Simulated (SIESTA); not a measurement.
Runs of SIESTA 5.4.2 on Ti4Mo3. The cell holds a slab with vacuum, 7 atoms: a = 2.848 Å, b = 2.848 Å, c = 27.752 Å, α = 90.00°, β = 90.00°, γ = 111.95°. 

| level | potentials or basis | gap on the mesh (eV) | largest force (eV/Å) |
| --- | --- | --- | --- |
| AM05 | PseudoDojo 0.4 standard (PBEsol files), DZP (energy shift 0.003 Ry; two zetas on semicore shells) | none | 0.77 |
| PBEsol | PseudoDojo 0.4 standard (PBEsol files), DZP (energy shift 0.003 Ry; two zetas on semicore shells) | none | 0.77 |
| PW91 | PseudoDojo 0.4 standard (PBE files), DZP (energy shift 0.003 Ry; two zetas on semicore shells) | none | 0.68 |
| revPBE | PseudoDojo 0.4 standard (PBE files), DZP (energy shift 0.003 Ry; two zetas on semicore shells) | none | (a) |
| LDA | PseudoDojo 0.4 standard (LDA files), DZP (energy shift 0.003 Ry; two zetas on semicore shells) | none | 1.03 |

Alike in all rows: task band structure; no spin polarisation; cell as given; k mesh 7 × 7 × 1; smearing fermi-dirac 0.05 eV; grid cutoff 800 Ry; energy shift 0.003 Ry.

Q: Fill in the values left out.

A: (a) 0.66.

Caveats: the basis of atomic orbitals isn't converged, which shifts pressures, moduli and gaps; the potentials were made for another functional, which shifts forces and pressure (some runs).

A k mesh can miss the band edges, and the runs leave out spin-orbit coupling on Mo.

A gap of «none» marks a metal or a gap under the smearing width.

Not every run made on this cell is shown here.

Wall time of the runs with 7 atoms in the input: PBEsol band structure, 6.7 min; AM05 band structure, 7.2 min; revPBE band structure, 7.4 min; LDA band structure, 7.6 min; PW91 band structure, 7.6 min. They ran on one thread of Arm Neoverse V1. Launch command of the longest: `siesta < Ti4Mo3.fdf > Ti4Mo3.out 2>&1`. This isn't a like-for-like benchmark. The hosts were shared with other jobs, which can slow a run.
